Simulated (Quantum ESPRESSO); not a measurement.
YSb under changes of volume

One of the cells (29.647 Å³/atom); the others are scaled copies at fixed shape and fractional positions:

```
CELL_PARAMETERS angstrom
0.00000 3.09500 3.09500
3.09500 0.00000 3.09500
3.09500 3.09500 0.00000
ATOMIC_POSITIONS crystal
Sb 0.00000 0.00000 0.00000
Y 0.50000 0.50000 0.50000
```

| Property | Result |
| --- | --- |
| Program | Quantum ESPRESSO 7.5 |
| Functional | LDA |
| Potentials or basis | GBRV 1.5 LDA |
| Cutoff | 612 eV |
| Density cutoff | 4898 eV |
| k mesh | 8 × 8 × 8 |
| Occupations | fermi-dirac, width 0.05 eV |
| Spin | no spin polarisation |

```tsv
volume (Å³/atom)	energy over the lowest point (meV/atom)	pressure (GPa)
27.868	0.00	-0.2
28.461	2.83	-1.6
29.054	10.60	-2.9
29.647	22.89	-4.0
30.240	39.20	-5.1
30.833	59.02	-6.0
31.426	?	?
```

Question: What does the run at 31.426 Å³/atom give?

Answer: Energy over the lowest point 82.13 meV/atom; pressure -6.8 GPa.

Worked out: A Birch-Murnaghan fit of order 3 (a polynomial in V^(-2/3)) to the other rows has its minimum at 27.86 Å³/atom, just outside them, with B0 = V·E''(V) = 71 GPa and B' = 4.3. It gives 82.06 meV/atom at 31.426 Å³/atom, against the run's 82.13, and -dE/dV = -6.6 GPa, against -6.8.

Energies are extrapolated to zero smearing.

Timing: 7 timed runs behind this (LDA single point; inputs of 2 atoms) took 15 to 17 s of wall time each (median 16 s), on 2 MPI ranks of Arm Neoverse V1. Launch command: `OMP_NUM_THREADS=1 mpirun -n 2 pw.x -nk 2 -in pw.in > pw.out`. The hosts were shared with other jobs.
